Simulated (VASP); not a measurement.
**LiO: band structure with TB-mBJ**

The system is LiO.

```
O Li
1.0
     2.67161    0.00000    0.00000
     0.00000    2.67161    0.00000
     0.00000    0.00000    2.13188
O Li
1 1
Direct
  0.50000 0.50000 0.50000
  0.00000 0.00000 0.00000
```

The cell comes from a database or a generator and needn't be the stable form of this composition.

```yaml
Program: VASP 6.6.1
Task: band structure
Functional: TB-mBJ
Potentials_or_basis: VASP PAW PBE potentials, release 64 (O, Li_sv)
Cutoff: 520 eV
k_mesh: 10 × 10 × 12
Occupations: fermi-dirac, width 0.05 eV
Spin: no spin polarisation
Further_INCAR_settings: ALGO = Normal; EDIFF = 1e-07; NBANDS = 12
```

```yaml
Band_gap_along_the_path: none (metal or under the smearing width)
```

Levels at the corners of the path, in eV from the Fermi level:
```csv
point,band 1,band 2,band 3,band 4,band 5,band 6,band 7,band 8
Γ,-46.86,-19.34,-1.46,-1.46,3.85,11.11,17.02,22.77
X,-46.84,-18.86,-4.32,-1.01,4.08,12.39,17.00,19.19
X,-46.84,-18.86,-4.32,-1.01,4.08,12.39,17.00,19.19
M,-46.82,-18.24,-4.15,-4.15,4.27,14.29,17.38,17.38
M,-46.82,-18.24,-4.15,-4.15,4.27,14.29,17.38,17.38
Γ,-46.86,-19.34,-1.46,-1.46,3.85,11.11,17.02,22.77
Γ,-46.86,-19.34,-1.46,-1.46,3.85,11.11,17.02,22.77
Z,-46.73,-17.14,-4.09,-0.07,-0.07,12.41,20.15,21.41
Z,-46.73,-17.14,-4.09,-0.07,-0.07,12.41,20.15,21.41
R,-46.72,-16.59,-3.71,-2.67,0.19,15.13,16.51,19.52
R,-46.72,-16.59,-3.71,-2.67,0.19,15.13,16.51,19.52
A,-46.71,-16.12,-2.93,-1.92,-1.92,13.21,13.56,13.56
A,-46.71,-16.12,-2.93,-1.92,-1.92,13.21,13.56,13.56
Z,-46.73,-17.14,-4.09,-0.07,-0.07,12.41,20.15,21.41
X,-46.84,-18.86,-4.32,-1.01,4.08,12.39,17.00,19.19
R,-46.72,-16.59,-3.71,-2.67,0.19,15.13,16.51,19.52
M,-46.82,-18.24,-4.15,-4.15,4.27,14.29,17.38,17.38
A,-46.71,-16.12,-2.93,-1.92,-1.92,13.21,13.56,13.56
```

Wall time 58 s on 1 thread of Intel(R) Xeon(R) 6975P-C (Granite Rapids) (shared host), peak memory 0.15 GiB.

Caveat: an odd number of electrons without spin polarisation forces a metal; a magnetic or distorted state may lie lower.
